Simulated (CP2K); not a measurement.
The system is Te2W.

```
W Te
1.0
     3.49600    0.00000    0.00000
     0.00000    6.28200    0.00000
     0.00000    0.00000   14.07000
W Te
4 8
Direct
  0.00000 0.90050 0.50000
  0.50000 0.09950 0.00000
  0.50000 0.54140 0.51490
  0.00000 0.45860 0.01490
  0.50000 0.80020 0.36000
  0.00000 0.19980 0.86000
  0.00000 0.85170 0.11070
  0.50000 0.14830 0.61070
  0.50000 0.35590 0.15510
  0.00000 0.64410 0.65510
  0.00000 0.29410 0.40350
  0.50000 0.70590 0.90350
```

Base run:

- Program: CP2K 2026.2
- Functional: PBE
- Dispersion: D4
- Potentials or basis: POTENTIAL_UZH W GTH-PBE-q14, Te GTH-PBE-q6; DZVP-MOLOPT-PBE-GTH basis
- Density cutoff: 6123 eV
- k mesh: 6 × 4 × 2
- Occupations: fermi-dirac, width 0.05 eV
- Spin: no spin polarisation

Its results: band gap on the k mesh 0.01 eV, indirect (least direct gap 0.08 eV); pressure 1.0 GPa; largest force 0.334 eV/Å.

Q: The run is repeated on the same cell with these changes: dispersion from D4 to rVV10. What comes out?

A: Band gap on the k mesh 0.01 eV, indirect (least direct gap 0.08 eV); pressure 3.5 GPa; largest force 0.418 eV/Å.

Caveats: spin-orbit coupling is left out, which moves the levels of the heavy elements; the basis of atomic orbitals isn't converged, which shifts pressures, moduli and gaps.

A k mesh can miss the band edges.

Of two timed runs behind this (inputs of 12 atoms), the shorter took 86 s of wall time and the longer 1.8 min, on one thread of Arm Neoverse V2. Among them: PBE+D4 single point, 86 s. Launch command: `OMP_NUM_THREADS=1 cp2k.psmp -i te2w_scf.inp -o te2w_scf.out`. The hosts were shared with other jobs, which can slow a run.
